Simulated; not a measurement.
The system is BaC2.

```xyz
3
Lattice="-2.2035 2.2035 3.6345 2.2035 -2.2035 3.6345 2.2035 2.2035 -3.6345" Properties=species:S:1:pos:R:3 pbc="T T T"
Ba    0.0000    0.0000    0.0000
C     0.0000    0.0000    3.0020
C     0.0000    0.0000    4.2670
```

The cell comes from a database or a generator and needn't be the stable form of this composition.

Base run:

| Property | Result |
| --- | --- |
| Program | unnamed code |
| Functional | r2SCAN |
| Potentials or basis | built-in PAW |
| Cutoff | 500 eV |
| Density cutoff | 2000 eV |
| k mesh | 9 × 9 × 9 |
| Occupations | fermi-dirac, width 0.05 eV |
| Spin | no spin polarisation |

Its results: band gap on the k mesh 2.00 eV, indirect (least direct gap 2.69 eV); pressure -1.3 GPa; largest force 0.719 eV/Å.

**Question.** The run is repeated on the same cell with these changes: functional from r2SCAN to PBEsol; cutoff from 500 eV to 420 eV; density cutoff from 2000 eV to 1680 eV. What comes out?

**Answer.** Band gap on the k mesh 1.58 eV, indirect (least direct gap 2.30 eV); pressure -2.3 GPa; largest force 0.063 eV/Å.

r2SCAN gives the wider gap, since meta-GGAs in the generalised Kohn-Sham scheme recover part of the derivative discontinuity.

Caveats: spin-orbit coupling is left out, which moves the levels of the heavy elements; the PAW data sets come from PBE, with cores solved anew for the run's functional, which leaves a small shift of forces and pressure.

A k mesh can miss the band edges.

Not every run made on this cell is shown here.

Wall-clock times with 3 atoms in the input: PBEsol band structure, 5.5 s; r2SCAN band structure, 12 s. They ran on 2 threads of Arm Neoverse V2. Launch command: `dft run input.yaml --threads 2 --pin off --max-ram 5632MiB --backend cpu --events-out ev --progress --plain --runs-dir out`. The times give a sense of scale, and aren't a controlled comparison. The hosts were shared, so the times are rough. The program was a development build.
